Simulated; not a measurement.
PtSe2: from supercell energies to defect levels (Se interstitial)

Theory: DFT PBE, scalar-relativistic, plane waves, PAW. Settings: 420 eV cutoff, 2×2×2 k-mesh, shifted by half a step, Gaussian smearing of 0.01 eV, collinear spin in charge -1 alone.

Host crystal, relaxed:

```
Pt Se
1.0
     3.75156    0.00000    0.00000
    -1.87578    3.24895    0.00000
     0.00000    0.00000    6.50133
Pt Se
1 2
Direct
  0.00000 0.00000 0.00000
  0.66667 0.33333 0.79903
  0.33333 0.66667 0.20097
```

The Se interstitial was set at (0.250, 0.500, 0.571) of the host cell, in a supercell of 27 sites (713 Å³), relaxed at fixed cell in each charge q, from a start with the atoms near it displaced at random. In charges 0, -2, -1 some atom moved by up to 0.6 Å, so the relaxed defect can differ in kind from the start: near the site, 2 Se at 2.45 Å, 1 Se at 2.47 Å became 1 Se at 2.26 Å, 3 Se at 2.79 Å (charge 0); 1 Se at 2.31 Å, 3 Se at 2.76 Å (charge -2); 1 Se at 2.28 Å, 3 Se at 2.77 Å (charge -1). The host's Kohn–Sham gap is 0.82 eV and its static dielectric constant 13.5 (mean). For each charge: the supercell's free energy over the neutral one with q electrons exchanged at the valence band top, F(q) − F(0) + qE_v; the image-charge term; and the term that aligns the potential far from the defect with the host's.

Spin-orbit coupling is left out, which matters for the bands and energies of heavy elements.

```json
{"q": "0", "F(q) − F(0) + qE_v (eV)": "0.000", "image charge (eV)": "0.000", "alignment (eV)": "0.000"}
{"q": "-1", "F(q) − F(0) + qE_v (eV)": "1.659", "image charge (eV)": "0.195", "alignment (eV)": "-0.577"}
{"q": "-2", "F(q) − F(0) + qE_v (eV)": "3.327", "image charge (eV)": "0.780", "alignment (eV)": "-1.421"}
```

Problem. Add the terms and find the levels between neighbouring charges, ε(q/q′) = [A(q′) − A(q)]/(q − q′), with and without the two corrections.

Solution. A(q): 0.000 eV for 0, 1.277 eV for -1, 2.686 eV for -2.
```json
{"level": "(0/-1)", "corrected (eV over E_v)": "1.28", "uncorrected (eV)": "1.66"}
{"level": "(-1/-2)", "corrected (eV over E_v)": "1.41", "uncorrected (eV)": "1.67"}
```

As a check, a point charge in a simple cubic cell of this volume has q²αe²/(2εL) = 0.169 q² eV (e² = 14.40 eV Å, α = 2.837, L = 8.93 Å); the shape of the real cell and the anisotropy of ε can change it somewhat. The term grows as q², so it pushes donor levels down and acceptor levels up. The program doubts the alignment for q = -2, so levels beside it are uncertain by about that term.

Problem. Which of these charges is lowest with the Fermi level at the valence band top, at mid-gap and at the conduction band bottom?

Solution. The line A(q) + qE_F that lies lowest gives the charge: 0 at E_F = 0.00 eV, 0 at E_F = 0.41 eV, 0 at E_F = 0.82 eV. (0/-1) and (-1/-2) fall outside this Kohn–Sham gap, so the change of charge isn't reached within it; the real gap is usually wider and may hold a localised level, while a level that comes from a carrier in the host's bands only marks the band edge and moves with it. In charge -1 the extra carrier may sit in the host's bands, sampled away from their edge; a term of -0.44 eV would put the level beside it at that edge (it also undoes corrections that don't apply to a spread carrier) and isn't included above. In charge -2 the extra carrier may sit in the host's bands, sampled away from their edge; a term of -1.01 eV would put the level beside it at that edge (it also undoes corrections that don't apply to a spread carrier) and isn't included above. Charges beyond those computed could lie lower near the band edges.

Problem. The neutral defect forms at 1.13 eV with atoms taken from and returned to the elements. What are the formation energies at those three Fermi levels, and what share of sites would hold the defect at 1200 K with E_F at mid-gap, if the host still stood at that temperature?

Solution. E_f = E_f(0) + A(q) + qE_F = 1.13, 1.13, 1.13 eV. In the dilute limit the share is exp(−E_f/k_BT) = exp(−1.126/0.1034) = 1.9×10⁻⁵, leaving out degeneracy and vibrational entropy. This is the Se-rich limit; a poorer supply of Se, or a competing compound of it, raises E_f. The small cell and the narrow Kohn–Sham gap leave errors of tenths of an eV or more, which change the share by orders of magnitude.

Among the neutral and negative states computed, the Se interstitial stays neutral throughout the gap and offers no evidence of a deep acceptor. The short Se–Se contact of 2.26 Å suggests why: the added atom probably bonds to a lattice selenium through the latter's lone pair, giving a diselenide-like unit that needs no electrons from outside. Its empty antibonding states would then lie above the conduction band edge, so added electrons enter the host's bands, in keeping with the small change of this contact on charging. The three longer Se contacts are at most weak bonds.

The host itself departs from what is known: bulk PtSe2 is a semimetal with a much shorter c axis than the 6.50133 Å found here. The likely cause is the missing dispersion attraction in PBE, which leaves the layers too far apart and weakens the interlayer Se p overlap that closes the gap. The results therefore describe nearly decoupled layers, and the formation energy is probably too low for the real crystal, where the interstitial has less room.

Run times: 6 of the runs behind this needed 4.2 s to 7 min of wall time each (median 2.2 min), on 1 to 4 threads of Arm Neoverse V2 (where recorded). Among them: PBE single point (27 atoms), 9.4 s on 4 threads; PBE relaxation (3 runs, 28 atoms), 4.2 to 7 min each on 4 threads. Launch command of the longest: `dft run input.yaml --threads 4 --pin off --max-ram 10240MiB --backend cpu --events-out ev --progress --plain --runs-dir out`. This isn't a like-for-like benchmark. Some machines were shared with other jobs. The program was a development build.
